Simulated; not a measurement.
Crystal: ScF3.

```
Sc F
1.0
     4.01245    0.00000    0.00000
     0.00000    4.01245    0.00000
     0.00000    0.00000    4.01245
Sc F
1 3
Direct
  0.00000 0.00000 0.00000
  0.00000 0.00000 0.50000
  0.00000 0.50000 0.00000
  0.50000 0.00000 0.00000
```

Base run:

```yaml
Program: an electronic-structure code
Functional: r2SCAN
Potentials_or_basis: built-in PAW
Cutoff: "500 eV (not typed: the program's choice for these potentials)"
k_mesh: 7 × 7 × 7
Occupations: fermi-dirac, width 0.05 eV
Spin: no spin polarisation
Hubbard_terms: Sc d U = 1 eV
```

Its results: band gap on the k mesh 7.33 eV, indirect (least direct gap 7.83 eV); pressure 2.1 GPa.

**Question.** The run is repeated on the same cell with these changes: hubbard terms from Sc d U = 1 eV to Sc d U = 4 eV. What comes out?

**Answer.** Band gap on the k mesh 8.13 eV, indirect (least direct gap 8.65 eV); pressure 4.5 GPa.

Caveats: odd divisions of the mesh miss points on the zone boundary, where band edges often lie, so the gap on the mesh can be too wide; the PAW data sets come from PBE, with cores solved anew for the run's functional, which leaves a small shift of forces and pressure; the density of states is complete only up to the lowest level of the last band computed.

A k mesh can miss the band edges.

Of two timed runs behind this (inputs of 4 atoms), the shorter took 5.7 s of wall time and the longer 5.8 s, on 2 threads of Arm Neoverse V2. Launch command: `dft run input.yaml --threads 2 --pin off --max-ram 5632MiB --backend cpu --events-out ev --progress --plain --runs-dir out`. The hosts were shared, and the program was a development build.
